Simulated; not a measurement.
Input and command of a calculation (plane waves; scalar-relativistic PAW potentials unless the input names others):

```yaml
crystal:
  lattice:
    - [-2.5590814567, 2.5590814567, 2.5590814567]
    - [2.5590814567, -2.5590814567, 2.5590814567]
    - [2.5590814567, 2.5590814567, -2.5590814567]
  atoms:
    - { symbol: Ba, position: [0.0, 0.0, 0.0] }
basis:
  ecutwfc: 500
kpoints:
  mp_grid: { grid: [12, 12, 12] }
hamiltonian:
  xc: r2scan
scf:
  max_iter: 75
output:
  forces: true
  eigenvalues: true
  stress: true
```

```bash
dft run input.yaml --threads 1 --pin off --max-ram 2560MiB --backend cpu --events-out ev --progress --plain --runs-dir out
```

Question: What will the program do with this input?

Answer: The program refuses it, because of no occupation method (scf.occupations: {"method": "gaussian", "width": 0.1} → not typed). With the sound run's settings it is accepted.

Abridged log:
```
Error: YAML parse error: `scf.occupations.method` is required: fixed only where the cell keeps a band gap throughout the run, explicit beside scf.occupations.values (under evaluate: without them), else a smearing such as fermi_dirac (scf.occupations.width is optional; its entry in the input reference gives the default)
```